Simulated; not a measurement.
**Pt2W: properties at the relaxed cell**

The task, for Pt2W: see whether it has a gap, which orbitals make up the states near it and how charge is shared and compare with the cell as listed.

Computed with an electronic-structure code (DFT PBE, scalar-relativistic, plane waves, PAW, unless a step's input says otherwise).

1 further run of the same task is left out (set aside as unsound or not needed).

### Step 1. The structure to begin with

It takes space group Immm (No. 71, orthorhombic). Conventional cell: a = 2.792 Å, b = 3.981 Å, c = 8.354 Å, α = 90.00°, β = 90.00°, γ = 90.00°. Around Pt (site symmetry mm2) lie 7 Pt at 2.72 to 2.83 Å and 5 W at 2.79 to 2.81 Å. W (site symmetry mmm) has 10 Pt at 2.79 to 2.81 Å and 2 W at 2.79 Å as nearest neighbours.

Coordinates:

```xyz
3
Lattice="-1.3960 1.9903 4.1768 1.3960 -1.9903 4.1768 1.3960 1.9903 -4.1768" Properties=species:S:1:pos:R:3 pbc="T T T"
Pt    0.0000    0.0000    5.5386
Pt    0.0000    0.0000    2.8150
W     0.0000    0.0000    0.0000
```

It goes back to an entry of the Materials Project, which need not be the stable form.

It is the result of an earlier relaxation at this level (volume 15.47 Å³/atom; gap on the mesh: none (metal)).

### Step 2. Static run: bands, density of states and charges

input.yaml

```yaml
crystal:
  lattice:
    - [-1.3959962285, 1.9903082364, 4.1768117306]
    - [1.3959962285, -1.9903082364, 4.1768117306]
    - [1.3959962285, 1.9903082364, -4.1768117306]
  atoms:
    - { symbol: Pt, position: [0.6630217222, 0.6630217222, 0.0] }
    - { symbol: Pt, position: [0.3369782778, 0.3369782778, 0.0] }
    - { symbol: W, position: [0.0, 0.0, 0.0] }
basis:
  ecutwfc: 420
kpoints:
  mp_grid: { grid: [18, 18, 18] }
  band_path:
    path:
      - [[0.0, 0.0, 0.0], [0.5, 0.5, -0.5], [0.27792664, 0.72207336, -0.27792664]]
      - [[-0.27792664, 0.27792664, 0.27792664], [0.0, 0.0, 0.0], [0.30676634, -0.30676634, 0.30676634]]
      - [[0.69323366, 0.30676634, -0.30676634], [0.5, 0.5, -0.5]]
      - [[0.0, 0.0, 0.0], [0.0, 0.5, 0.0], [0.25, 0.25, 0.25], [0.5, 0.0, 0.0], [0.0, 0.0, 0.0], [0.0, 0.0, 0.5], [0.25, 0.25, 0.25]]
    npoints: 14
hamiltonian:
  xc: pbe
scf:
  occupations: { method: gaussian, width: 0.1 }
  n_extra_bands: 7
output:
  forces: true
  stress: true
  eigenvalues: true
  populations: true
  dos: { projected: true, de: 0.02, nscf_kmesh: { grid: [27, 27, 27] } }
  bader: true
  write_density: true
  write_potential: true
  elf: true
  volumetric_format: npy
```

Command:

```bash
$ dft run input.yaml --threads 1 --pin off --max-ram 2560MiB --backend cpu --events-out ev --progress --plain --runs-dir out
```

The program printed:

```text
Warning: RAYON_NUM_THREADS=1 ignored (pool sized by the plan → 1); use --threads N
scf.n_extra_bands = 7 over 25 filled bands (N_el = 50.0): the run solves 32 bands
Engine: dft, aarch64-unknown-linux-gnu
Pseudopotentials: kind: paw
Pseudopotential: Pt, paw, valence charge 18, recommended cutoff 420 eV (normal), Pt.paw
Pseudopotential: W, paw, valence charge 14, recommended cutoff 420 eV (normal), W.paw
Functional definition: PBE
  parameter kappa = 0.804
  parameter beta = 0.06672455060314922
  exchange = pbe_x(kappa = kappa, mu = beta*pi^2/3)
  correlation = pbe_c(beta = beta)
Crystal: 3 atoms, lattice volume = 46.420 Å³
Basis set: ecut = 420 eV, 899 PW (Γ), exchange–correlation on 72×72×72 points (8 copies of the dense FFT grid, shifted against one another)
Bands: 32, of which v1, the nominal top of the filled ones, is band 25 counted from 1 (24 counted from 0)
Symmetry: 8 space group operations
Space group: Immm (ITA 71), of the structure as read, at distance tolerance 3.6e-5 Å
k-points: 865 of 5832
Non-local potential: Pt, projectors of the file, l = 0: 3, l = 1: 2, l = 2: 2, l = 3: 1
Non-local potential: W, projectors of the file, l = 0: 3, l = 1: 2, l = 2: 2, l = 3: 1
PAW form: soft (Blöchl's): semilocal exchange-correlation on the pseudo side does not see the compensation charge
PAW one-centre angular grid: Pt, 590 points (default); XC on 64 Gauss nodes
PAW one-centre angular grid: W, 590 points (default); XC on 64 Gauss nodes
Initial density: superposition of atomic densities (neutral atoms: chi_scale 0, normalization atom), corrected by the library's trained network
Initial wavefunctions: pseudopotential atomic-orbital guess
Functional: x = pbe(κ = 0.804, μ = 0.2195149727645171), c = pbe(β = 0.06672455060314922)
SCF iter   1: F=—  HF=-35431.890622 eV  |F-HF|=—  |Δ(HF+E_count)|=         —  Δρ=5.68e-3  dr2=9.58e-3  ethr=1.77e-3  ⟨swp⟩=5.1  Hψ=98889  notcnv=0  defer=95
preconditioner: auto → Kerker (q_TF=auto, 2.762 Å⁻¹)  [metal: Δε(μ)=0.004 eV  Ē_g=8.282 eV  σ=0.100 eV  W_gap=0.03  n_scr=18 (ndim 8)  ℏωp=27.8 eV  f_vac=0.000  D(μ)=1.66/eV (n_scr^D=10)]
SCF iter   2: F=—  HF=-35431.893464 eV  |F-HF|=—  |Δ(HF+E_count)|=   2.84e-3  Δρ=3.09e-3  dr2=2.63e-3  ethr=1.92e-5  ⟨swp⟩=2.0  Hψ=43215  notcnv=0  defer=106
SCF iter   3: F=—  HF=-35431.893879 eV  |F-HF|=—  |Δ(HF+E_count)|=   4.15e-4  Δρ=3.93e-4  dr2=4.73e-5  ethr=5.26e-6  ⟨swp⟩=2.2  Hψ=37402  notcnv=0  defer=106
SCF iter   4: F=—  HF=-35431.893885 eV  |F-HF|=—  |Δ(HF+E_count)|=   5.74e-6  Δρ=8.14e-5  dr2=2.32e-6  ethr=9.47e-8  ⟨swp⟩=1.7  Hψ=33256  notcnv=0  defer=106
SCF iter   5: F=—  HF=-35431.893885 eV  |F-HF|=—  |Δ(HF+E_count)|=   5.25e-9  Δρ=1.93e-5  dr2=1.37e-7  ethr=4.64e-9  ⟨swp⟩=1.4  Hψ=35008  notcnv=0  defer=106
SCF iter   6: F=-35431.893885 eV  HF=-35431.893885 eV  |F-HF|=3.64e-9  |Δ(HF+E_count)|=   4.37e-9  Δρ=4.52e-6  dr2=8.42e-9  ethr=2.00e-10  ⟨swp⟩=11.2  Hψ=164183  notcnv=0
SCF 1 converged in 6 iterations: F = -35431.893885 eV  dr2 = 8.42e-9
NSCF: frozen V_eff on 158 k-points
NSCF: frozen V_eff on 2744 k-points
SCF converged after 6 iterations
Free energy (F): -35431.893885 eV
Harris-Foulkes:  -35431.893885 eV  (|F-HF|=3.64e-9)
Internal energy: -35431.885563 eV  (E = F + TS)
E sigma→0 (E₀):  -35431.889724 eV
Entropy (-TS):   -0.008322 eV (-2.774 meV/atom)
Fermi energy:    23.256757 eV
--- Per-component energies (eV) ---
  E_band       = -357.763734
  E_kinetic    = 1724.307683
  E_local      = -3656.154041  (includes V_loc(G=0)·N_el)
  E_nonlocal   = 396.948416
  E_hartree    = 1362.184483
  E_xc         = -791.540501
  E_vxc        = -845.926770  (∫ρ·V_xc dr)
  E_paw        = -27469.573297  (= ΣΔE_a)
  E_vpaw       = -701.304989  (= ΣTr[D̂ρ^β])
  E_aug_tail   = 0.000332  (compensation charges beyond the density's cutoff)
  E_ewald      = -6998.058637
  E_smearing   = -0.008322  (= −TS)
  E_closure    = 0.000000  (closes the sum)
  Σ components = -35431.893885   (vs F -35431.893885, Δ=0.00e0)
--- Forces (eV/Å), atoms counted from 1 ---
  atom   1  Pt     0.00000000     0.00000000     0.00003695
  atom   2  Pt     0.00000000    -0.00000000    -0.00003695
  atom   3  W      0.00000000     0.00000000     0.00000000
  max |Σ_I F_I| component: 1.97e-31 eV/Å
--- Stress (GPa, compression-positive) ---
       -0.007446       0.000000       0.000000
        0.000000      -0.032644      -0.000000
        0.000000      -0.000000      -0.016663
  P = ⅓ Tr σ = -0.0189 GPa (-0.189 kbar)
--- Band table (eV; the first three rows and the last of 865) ---
  k-point 0: bands = ["-75.7190", "-75.6955", "-51.3634", "-30.0837", "-30.0242", "-29.8660", "-29.8571", "-29.7850", "-29.7296", "-15.6493", "-15.5954", "-15.0919", "12.9022", "17.1208", "17.6579", "18.1598", "18.4532", "19.0541", "19.1692", "19.5336", "20.2081", "20.7816", "21.0876", "21.1953", "21.9526", "22.4828", "24.6851", "25.7562", "27.1422", "29.2565", "31.9221", "32.3544"]
  k-point 1: bands = ["-75.7185", "-75.6954", "-51.3620", "-30.0831", "-30.0222", "-29.8670", "-29.8579", "-29.7895", "-29.7374", "-15.6467", "-15.5938", "-15.1148", "13.0303", "17.1976", "17.7242", "18.1489", "18.3864", "19.0454", "19.0754", "19.5226", "20.2524", "20.8014", "20.8194", "21.0969", "22.3256", "22.5105", "24.5603", "25.7425", "27.4314", "29.3834", "31.5490", "31.6878"]
  k-point 2: bands = ["-75.7169", "-75.6953", "-51.3581", "-30.0810", "-30.0161", "-29.8706", "-29.8615", "-29.8012", "-29.7597", "-15.6395", "-15.5891", "-15.1805", "13.4015", "17.4160", "17.8877", "18.0976", "18.1738", "18.9548", "18.9976", "19.4314", "20.3359", "20.3504", "20.9844", "21.0987", "22.5873", "22.7709", "24.3020", "25.6450", "28.1871", "29.7751", "30.6453", "30.7845"]
  k-point 864: bands = ["-75.7117", "-75.7028", "-51.3636", "-30.0417", "-30.0079", "-29.9312", "-29.8485", "-29.7983", "-29.7163", "-15.6584", "-15.5930", "-15.0910", "15.4525", "15.6055", "16.0666", "16.6084", "18.0822", "19.2723", "19.3351", "20.1131", "20.1976", "21.0471", "21.2936", "21.4310", "22.2681", "24.8123", "25.0224", "25.0458", "25.5394", "26.0662", "32.6573", "34.2868"]
--- Löwdin populations: 3 sites ---
  site symbol       q [e]
     0     Pt     17.8284
     1     Pt     17.8284
     2      W     13.8417
  spilling = 0.010029 (of n_electrons = 50.000000)
--- Bader charges: 3 sites ---
  site symbol  charge [e]  shift [e]
     0     Pt     -0.5509     0.0000
     1     Pt     -0.5509     0.0000
     2      W      1.1018     0.0000
  estimated error of the sums over rays = 4.7e-4 e
```

Wall time 7.4 min (1 thread of Arm Neoverse N1, shared host); peak memory 2.3 GiB.

Per atom:

```
atom  Löwdin electrons  Bader charge (e)  Bader volume (Å³)
 Pt1             17.83             -0.55               16.5
 Pt2             17.83             -0.55               16.5
  W3             13.84             +1.10               13.4
```

The Löwdin counts miss 0.50 of the 50 electrons, which the atomic orbitals do not span, so they are no charges.

From bands.tsv, the levels nearest the Fermi level at the path's corners, in eV from the Fermi level:

```tsv
point	band 22	band 23	band 24	band 25	band 26	band 27	band 28	band 29
Γ	-2.48	-2.17	-2.06	-1.30	-0.77	1.43	2.50	3.88
X	-2.21	-1.96	-1.83	-0.99	1.56	1.77	1.79	2.28
F2	-1.59	-1.09	0.24	0.56	1.01	1.06	1.61	2.06
Σ0	-1.59	-1.09	0.24	0.56	1.01	1.06	1.61	2.06
Γ	-2.48	-2.17	-2.06	-1.30	-0.77	1.43	2.50	3.88
Y0	-2.94	-1.81	-1.68	-1.67	-1.12	0.78	1.24	1.98
U0	-2.94	-1.81	-1.68	-1.67	-1.12	0.78	1.24	1.98
X	-2.21	-1.96	-1.83	-0.99	1.56	1.77	1.79	2.28
Γ	-2.48	-2.17	-2.06	-1.30	-0.77	1.43	2.50	3.88
R	-1.66	0.16	0.39	0.77	1.51	1.62	1.83	2.35
W	-2.60	-1.65	-1.47	0.03	0.95	3.16	3.18	3.70
S	-2.28	-2.19	-1.65	-1.11	-0.59	0.90	1.58	2.18
Γ	-2.48	-2.17	-2.06	-1.30	-0.77	1.43	2.50	3.88
T	-2.64	-0.67	-0.61	-0.44	0.60	1.19	3.05	4.77
W	-2.60	-1.65	-1.47	0.03	0.95	3.16	3.18	3.70
```

Counts of states by energy window (eV from the Fermi level), total and by projection:

| from | to | total | Pt 6s | Pt 5d | W 5d |
| --- | --- | --- | --- | --- | --- |
| -8 | -7 | 1.13 | 0.43 | 0.39 | 0.15 |
| -7 | -6 | 3.58 | 0.43 | 2.31 | 0.59 |
| -6 | -5 | 3.53 | 0.11 | 2.84 | 0.48 |
| -5 | -4 | 3.94 | 0.09 | 3.19 | 0.51 |
| -4 | -3 | 4.42 | 0.17 | 3.43 | 0.64 |
| -3 | -2 | 3.76 | 0.16 | 2.52 | 0.92 |
| -2 | -1 | 3.36 | 0.13 | 2.23 | 0.81 |
| -1 | 0 | 1.72 | 0.05 | 0.74 | 0.77 |
| 0 | 1 | 1.73 | 0.05 | 0.60 | 0.97 |
| 1 | 2 | 3.31 | 0.09 | 0.93 | 2.06 |
| 2 | 3 | 1.78 | 0.15 | 0.35 | 1.07 |
| 3 | 4 | 0.97 | 0.20 | 0.14 | 0.31 |
| 4 | 5 | 0.90 | 0.28 | 0.07 | 0.15 |
| 5 | 6 | 0.88 | 0.24 | 0.04 | 0.15 |

A further 25 or so states lie below the table's range.

Axes a, b and c in the maps are those of this run's conventional cell (a, b, c = 2.792, 3.981, 8.354 Å).

Density in a lattice plane of the grid's cell (edges 2.79 and 8.35 Å, at 0.000 of the third edge), which holds Pt and W.

Values in e/Å³, 12 rows by 6 columns:
```
 2.75  1.46  0.39  0.26  0.39  1.46
 0.39  0.30  0.19  0.16  0.19  0.30
 3.07  1.64  0.43  0.22  0.43  1.64
11.68  7.41  1.25  0.37  1.25  7.41
 4.14  2.23  0.52  0.26  0.52  2.22
 0.41  0.33  0.21  0.16  0.21  0.33
 4.14  2.22  0.52  0.26  0.52  2.23
11.68  7.41  1.25  0.37  1.25  7.41
 3.07  1.64  0.43  0.22  0.43  1.64
 0.39  0.30  0.19  0.16  0.19  0.30
 2.75  1.46  0.39  0.26  0.39  1.46
 3.54  4.89  1.15  0.41  1.15  4.89
```
Columns run along the first of these edges and rows up along the second, over one cell in 6 and 12 even steps from the bottom left corner. Atoms in the plane (fractional): Pt at (0.00, 0.66), Pt at (0.00, 0.34), W at (0.00, 0.00).

ELF in the same plane.

Ten even steps from ' ' (0.00) to '@' (0.68):
```
%%@@##==++==##@@
##++::--==--::++
====----------==
++++==--::--==++
####==------==##
@@@@##======##@@
@@@@##======##@@
@@%%**------**%%
====----------==
------::::::----
====----------==
@@%%**------**%%
@@@@##======##@@
@@@@##======##@@
####==------==##
++++==--::--==++
====----------==
##++::--==--::++
%%@@##==++==##@@
  **@@++**++@@**
```
Columns run along the first of these edges and rows up along the second, over one cell in 8 and 20 even steps from the bottom left corner. Atoms in the plane (fractional): Pt at (0.00, 0.66), Pt at (0.00, 0.34), W at (0.00, 0.00).

Both are smooth fields of the valence electrons: close to the nuclei they are not physical.

### Step 3. Back to the database's cell

input.yaml

```yaml
crystal:
  lattice:
    - [-1.38636625, 1.98220299, 4.153262805]
    - [1.38636625, -1.98220299, 4.153262805]
    - [1.38636625, 1.98220299, -4.153262805]
  atoms:
    - { symbol: Pt, position: [0.6632247, 0.6632247, 0.0] }
    - { symbol: Pt, position: [0.3367753, 0.3367753, 0.0] }
    - { symbol: W, position: [0.0, 0.0, 0.0] }
basis:
  ecutwfc: 420
kpoints:
  mp_grid: { grid: [18, 18, 18] }
hamiltonian:
  xc: pbe
scf:
  occupations: { method: gaussian, width: 0.1 }
output:
  forces: true
  stress: true
  eigenvalues: true
  populations: true
```

Command:

```bash
$ dft run input.yaml --threads 1 --pin off --max-ram 2560MiB --backend cpu --events-out ev --progress --plain --runs-dir out
```

The program printed:

```text
Warning: RAYON_NUM_THREADS=1 ignored (pool sized by the plan → 1); use --threads N
basis.fft_grid_basis auto: the FFT boxes are laid along the combinations [[1, 0, 1], [0, 1, 1], [0, 0, 1]] of the cell's own vectors, 3.964, 2.773 and 4.806 Å long. The dense box has 27×20×36 points. Along the cell's own vectors, as sized, it would have 36×36×36, 2.40 times as many. Of the 8 symmetry operations that the crystal satisfies within crystal.symmetry.tolerance (time reversal apart; of a slab, those that keep its plane) the dense box along the cell's own vectors carries 8, and the one as laid loses 6 of those. basis.fft_grid_basis: typed keeps the cell's own vectors: state it where this run's energies or levels are differenced outside the engine with another run's, or held beside a run that keeps those vectors.
Engine: dft, aarch64-unknown-linux-gnu
Pseudopotentials: kind: paw
Pseudopotential: Pt, paw, valence charge 18, recommended cutoff 420 eV (normal), Pt.paw
Pseudopotential: W, paw, valence charge 14, recommended cutoff 420 eV (normal), W.paw
Functional definition: PBE
  parameter kappa = 0.804
  parameter beta = 0.06672455060314922
  exchange = pbe_x(kappa = kappa, mu = beta*pi^2/3)
  correlation = pbe_c(beta = beta)
Crystal: 3 atoms, lattice volume = 45.654 Å³
Basis set: ecut = 420 eV, 883 PW (Γ), FFT grids on a1+a3, a2+a3, a3, exchange–correlation on 54×40×72 points (8 copies of the dense FFT grid, shifted against one another)
Bands: 30, of which v1, the nominal top of the filled ones, is band 25 counted from 1 (24 counted from 0)
Symmetry: 8 space group operations
Space group: Immm (ITA 71), of the structure as read, at distance tolerance 3.6e-5 Å
k-points: 865 of 5832
Non-local potential: Pt, projectors of the file, l = 0: 3, l = 1: 2, l = 2: 2, l = 3: 1
Non-local potential: W, projectors of the file, l = 0: 3, l = 1: 2, l = 2: 2, l = 3: 1
PAW form: soft (Blöchl's): semilocal exchange-correlation on the pseudo side does not see the compensation charge
PAW one-centre angular grid: Pt, 590 points (default); XC on 64 Gauss nodes
PAW one-centre angular grid: W, 590 points (default); XC on 64 Gauss nodes
Initial density: superposition of atomic densities (neutral atoms: chi_scale 0, normalization atom), corrected by the library's trained network
Initial wavefunctions: pseudopotential atomic-orbital guess
Functional: x = pbe(κ = 0.804, μ = 0.2195149727645171), c = pbe(β = 0.06672455060314922)
SCF iter   1: F=—  HF=-35431.878817 eV  |F-HF|=—  |Δ(HF+E_count)|=         —  Δρ=5.64e-3  dr2=8.85e-3  ethr=1.77e-3  ⟨swp⟩=5.0  Hψ=91046  notcnv=0
preconditioner: auto → Kerker (q_TF=auto, 2.770 Å⁻¹)  [metal: Δε(μ)=0.001 eV  Ē_g=6.671 eV  σ=0.100 eV  W_gap=0.01  n_scr=18 (ndim 8)  ℏωp=28.0 eV  f_vac=0.000  D(μ)=1.62/eV (n_scr^D=10)]
SCF iter   2: F=—  HF=-35431.881645 eV  |F-HF|=—  |Δ(HF+E_count)|=   2.83e-3  Δρ=3.07e-3  dr2=2.41e-3  ethr=1.77e-5  ⟨swp⟩=2.0  Hψ=41449  notcnv=0
SCF iter   3: F=—  HF=-35431.882069 eV  |F-HF|=—  |Δ(HF+E_count)|=   4.24e-4  Δρ=3.94e-4  dr2=4.54e-5  ethr=4.82e-6  ⟨swp⟩=2.2  Hψ=36487  notcnv=0
SCF iter   4: F=—  HF=-35431.882069 eV  |F-HF|=—  |Δ(HF+E_count)|=   4.19e-7  Δρ=8.25e-5  dr2=2.32e-6  ethr=9.07e-8  ⟨swp⟩=1.8  Hψ=34045  notcnv=0
SCF iter   5: F=—  HF=-35431.882069 eV  |F-HF|=—  |Δ(HF+E_count)|=   2.09e-8  Δρ=1.89e-5  dr2=1.31e-7  ethr=4.64e-9  ⟨swp⟩=1.4  Hψ=31487  notcnv=0
SCF iter   6: F=-35431.882069 eV  HF=-35431.882069 eV  |F-HF|=2.76e-9  |Δ(HF+E_count)|=   5.97e-9  Δρ=4.31e-6  dr2=7.35e-9  ethr=2.00e-10  ⟨swp⟩=5.5  Hψ=89477  notcnv=0
SCF 1 converged in 6 iterations: F = -35431.882069 eV  dr2 = 7.35e-9
SCF converged after 6 iterations
Free energy (F): -35431.882069 eV
Harris-Foulkes:  -35431.882069 eV  (|F-HF|=2.76e-9)
Internal energy: -35431.873953 eV  (E = F + TS)
E sigma→0 (E₀):  -35431.878011 eV
Entropy (-TS):   -0.008117 eV (-2.706 meV/atom)
Fermi energy:    23.743823 eV
--- Per-component energies (eV) ---
  E_band       = -336.559386
  E_kinetic    = 1726.527653
  E_local      = -3601.113505  (includes V_loc(G=0)·N_el)
  E_nonlocal   = 396.968115
  E_hartree    = 1344.836470
  E_xc         = -792.376403
  E_vxc        = -847.051407  (∫ρ·V_xc dr)
  E_paw        = -27469.753130  (= ΣΔE_a)
  E_vpaw       = -701.560947  (= ΣTr[D̂ρ^β])
  E_aug_tail   = 0.000343  (compensation charges beyond the density's cutoff)
  E_ewald      = -7036.963495
  E_smearing   = -0.008117  (= −TS)
  E_closure    = 0.000000  (closes the sum)
  Σ components = -35431.882069   (vs F -35431.882069, Δ=0.00e0)
--- Forces (eV/Å), atoms counted from 1 ---
  atom   1  Pt     0.00000000     0.00000000    -0.00254943
  atom   2  Pt     0.00000000     0.00000000     0.00254943
  atom   3  W      0.00000000     0.00000000     0.00000000
  max |Σ_I F_I| component: 8.67e-19 eV/Å
--- Stress (GPa, compression-positive) ---
        5.287902       0.000000       0.000000
        0.000000       4.813303       0.000000
        0.000000       0.000000       4.892146
  P = ⅓ Tr σ = 4.9978 GPa (49.978 kbar)
--- Band table (eV; the first three rows and the last of 865) ---
  k-point 0: bands = ["-75.2924", "-75.2669", "-50.8511", "-29.6668", "-29.6078", "-29.4378", "-29.4281", "-29.3560", "-29.2970", "-15.1510", "-15.0963", "-14.5663", "13.2313", "17.4437", "18.0133", "18.5411", "18.8292", "19.4349", "19.5713", "19.9471", "20.6148", "21.2264", "21.5371", "21.6178", "22.4292", "22.9343", "25.2162", "26.3059", "27.6924", "29.8556"]
  k-point 1: bands = ["-75.2918", "-75.2668", "-50.8496", "-29.6661", "-29.6056", "-29.4389", "-29.4290", "-29.3609", "-29.3055", "-15.1482", "-15.0946", "-14.5910", "13.3618", "17.5233", "18.0827", "18.5286", "18.7605", "19.4262", "19.4737", "19.9353", "20.6653", "21.2297", "21.2605", "21.5414", "22.8015", "22.9627", "25.0855", "26.2913", "27.9893", "29.9856"]
  k-point 2: bands = ["-75.2900", "-75.2666", "-50.8453", "-29.6640", "-29.5991", "-29.4427", "-29.4334", "-29.3731", "-29.3295", "-15.1404", "-15.0895", "-14.6614", "13.7398", "17.7494", "18.2548", "18.4714", "18.5422", "19.3471", "19.3793", "19.8397", "20.7597", "20.7736", "21.4208", "21.5421", "23.0419", "23.2525", "24.8155", "26.1895", "28.7630", "30.3878"]
  k-point 864: bands = ["-75.2846", "-75.2746", "-50.8514", "-29.6264", "-29.5864", "-29.5066", "-29.4192", "-29.3701", "-29.2830", "-15.1611", "-15.0935", "-14.5654", "15.8009", "15.9776", "16.3949", "16.9393", "18.4490", "19.6523", "19.7163", "20.5330", "20.6304", "21.5075", "21.7071", "21.8842", "22.7400", "25.2776", "25.5544", "25.5890", "26.0941", "26.6261"]
--- Löwdin populations: 3 sites ---
  site symbol       q [e]
     0     Pt     17.8225
     1     Pt     17.8225
     2      W     13.8542
  spilling = 0.010016 (of n_electrons = 50.000000)
```

It took 1.9 min on 1 thread of Arm Neoverse N1, shared host; peak memory 1 GiB.

Site by site:

| atom | Löwdin electrons |
| --- | --- |
| Pt1 | 17.82 |
| Pt2 | 17.82 |
| W3 | 13.85 |

The Löwdin counts miss 0.50 of the 50 electrons, which the atomic orbitals do not span, so they are no charges.

[end of part 1 of 2]
